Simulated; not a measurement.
**B2O3: further runs on the relaxed cell**

One table from this session's results is given with a row withheld; the runs are named, their logs left out.

Method: DFT r2SCAN, scalar-relativistic, plane waves, PAW.

### The structure to begin with

Symmetry: Cmc2_1, No. 36, orthorhombic system. The conventional cell has a = 7.809 Å, b = 4.617 Å, c = 4.132 Å, α = 90.00°, β = 90.00°, γ = 90.00°. B (site symmetry 1) has 4 O at 1.38 to 1.51 Å as nearest neighbours. O (site symmetry m) has 2 B at 1.38 Å as nearest neighbours. O (site symmetry 1) is surrounded by 3 B at 1.49 to 1.51 Å.

As a file:

```
B O
1.0
     3.90429   -2.30859    0.00000
     3.90429    2.30859    0.00000
     0.00000    0.00000    4.13229
B O
4 6
Direct
  0.32417 0.00595 0.43219
  0.67583 0.99405 0.93219
  0.00595 0.32417 0.93219
  0.99405 0.67583 0.43219
  0.24533 0.75467 0.49969
  0.75467 0.24533 0.99969
  0.66048 0.92123 0.58166
  0.33952 0.07877 0.08166
  0.92123 0.66048 0.08166
  0.07877 0.33952 0.58166
```

It goes back to an entry of the Materials Project.

It is the result of an earlier relaxation at this level (volume 7.45 Å³/atom; gap on the mesh: 9.38 eV).

The first run:

File input.yaml:

```yaml
crystal:
  lattice:
    - [3.8648539612, -2.2852688439, 0.0]
    - [3.8648539612, 2.2852688439, 0.0]
    - [0.0, 0.0, 4.0905509447]
  atoms:
    - { symbol: B, position: [0.3241657574, 0.0059461577, 0.4321924426] }
    - { symbol: B, position: [0.6758342426, 0.9940538423, 0.9321924426] }
    - { symbol: B, position: [0.0059461577, 0.3241657574, 0.9321924426] }
    - { symbol: B, position: [0.9940538423, 0.6758342426, 0.4321924426] }
    - { symbol: O, position: [0.2453337094, 0.7546662906, 0.4996927399] }
    - { symbol: O, position: [0.7546662906, 0.2453337094, 0.9996927399] }
    - { symbol: O, position: [0.6604774321, 0.9212314197, 0.5816601925] }
    - { symbol: O, position: [0.3395225679, 0.0787685803, 0.0816601925] }
    - { symbol: O, position: [0.9212314197, 0.6604774321, 0.0816601925] }
    - { symbol: O, position: [0.0787685803, 0.3395225679, 0.5816601925] }
basis:
  ecutwfc: 500
kpoints:
  mp_grid: { grid: [6, 6, 6] }
hamiltonian:
  xc: r2scan
scf:
  occupations: { method: gaussian, width: 0.02 }
output:
  forces: true
  stress: true
  eigenvalues: true
relax:
  adjacent_minimum: "off"
  f_tol: 0.01
  max_steps: 30
  cell: { stress_tol: 0.1, fix: [volume] }
```

On the command line:

```
$ dft run input.yaml --threads 8 --pin off --max-ram 22528MiB --backend cpu --events-out ev --progress --plain --runs-dir out
```

Steps of the session up to this table: Point at V/V0 = 0.97; Point at V/V0 = 1.03; The cell scaled to 0.94 of its volume; Volume × 1.06.

One of the session's tables, all rows but one given; the rest of the session is left out.

It belongs to the step «Fit of the equation of state». 

```
volume (Å³/atom)  energy above the lowest point (meV/atom)  pressure (GPa)  gap on the mesh (eV)
           7.002                                      15.1           11.19                 10.04
           7.226                                         ?               ?                     ?
           7.449                                       0.0           -0.01                  9.38
           7.673                                       3.5           -4.93                  9.07
           7.896                                      13.6           -9.56                  8.75
```

Q: Estimate the row for volume (Å³/atom) = 7.226 from the others.

Worked estimate for «energy above the lowest point (meV/atom)». A straight line through the neighbours (7.002, 15.1) and (7.449, 0.0) gives 15.1 + (0.0 − 15.1) × (7.226 − 7.002) / (7.449 − 7.002) = 7.5; a parabola fitted to 3 rows on both sides gives 3.9.

As computed: energy above the lowest point (meV/atom): 3.7; pressure (GPa): 5.32; gap on the mesh (eV): 9.71. In «energy above the lowest point (meV/atom)» the line misses by +3.8 and the parabola by +0.2.

Wall times with 10 atoms in the input, where recorded: r2SCAN cell relaxation, 8.6 s; r2SCAN fixed-volume relaxation (4 runs), 12 to 14 s each. They ran on 8 threads of Intel Xeon 6975P-C (Granite Rapids). The times give a sense of scale, and aren't a controlled comparison. The hosts were shared with other jobs. The program was a development build.
